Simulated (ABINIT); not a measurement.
TaRu:

```
Ta Ru
1.0
     1.65412   -2.34161    0.00000
     1.65412    2.34161    0.00000
     0.00000    0.00000    4.16242
Ta Ru
1 1
Direct
  0.50000 0.50000 0.50000
  0.00000 0.00000 0.00000
```

The cell comes from a database or a generator and needn't be the stable form of this composition.

Base run:

```yaml
Program: ABINIT 10.8.3 (patched build)
Functional: PBEsol
Potentials_or_basis: PseudoDojo NC SR PBEsol v0.4.1 standard
Cutoff: 1143 eV
k_mesh: 8 × 8 × 5
Occupations: fermi-dirac, width 0.05 eV
Spin: no spin polarisation
```

Its results: band gap on the k mesh none (metal or under the smearing width); pressure -8.5 GPa.

The run is repeated on the same cell with these changes: k mesh from 8 × 8 × 5 to 16 × 16 × 12; occupations from fermi-dirac, width 0.05 eV to fermi-dirac, width 0.2 eV. What comes out?

Band gap on the k mesh none (metal or under the smearing width); pressure -7.9 GPa.

Not every run made on this cell is shown here.

Time and hardware: of two timed runs behind this (inputs of 2 atoms), the shorter took 33 s of wall time and the longer 9.1 min, on 4 MPI ranks of Arm Neoverse V1. For example: PBEsol single point, 33 s. The hosts were shared with other jobs.
